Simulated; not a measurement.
Runs of the program on YN. The structure is cubic, space group Fm-3m (No. 225). Conventional cell: a = 4.877 Å, b = 4.877 Å, c = 4.877 Å, α = 90.00°, β = 90.00°, γ = 90.00°. Y (site symmetry m-3m) has 6 N at 2.44 Å as nearest neighbours. N (site symmetry m-3m) has 6 Y at 2.44 Å as nearest neighbours.

```tsv
task	level	spin	cell	k mesh	cutoff (eV)	smearing	basis error allowed	other keys	mesh quality	gap on the mesh (eV)	pressure (GPa)
projected density of states	PBE+D3(BJ)	collinear, ferromagnetic start	cell stretched	9 × 9 × 9	500	gaussian 0.05 eV	0.001 eV/atom	basis.ecutwfc = 500	not flagged	(a)	(b)
single point	PBE	off	as given	5 × 5 × 5	216	fermi-dirac 0.03 eV	0.003 eV/atom	-	coarse	0.34	3.3
single point	PBE	off	atoms moved at random, drawn with an rms of 0.05 Å	9 × 9 × 9	260	fermi-dirac 0.05 eV	0.001 eV/atom	-	not flagged	0.34	3.2
single point	PBE	off	as given	9 × 9 × 9	246	fermi-dirac 0.05 eV	0.001 eV/atom	-	not flagged	0.24	3.0
```

Alike in all rows: potentials or basis all-electron LAPW, scalar-relativistic.

Estimate the missing entries.

(a) 0.36; (b) -11.5.

Caveats: some runs use coarse meshes; an odd mesh through Γ misses points on the zone boundary, where band edges often lie (some runs); the starting moments weren't kept (some runs).

A k mesh can miss the band edges, and the runs leave out spin-orbit coupling on Y.

Cost: 4 timed runs behind this (inputs of 2 atoms) took 0.8 to 62 s of wall time each, on one thread of AMD EPYC 9R45 (Zen 5) or Intel Xeon 6975P-C (Granite Rapids). Launch command: `dft run input.yaml --threads 1 --pin off --max-ram 2560MiB --backend cpu --events-out ev --progress --plain --runs-dir out`. The hosts were shared with other jobs. The program was a development build.
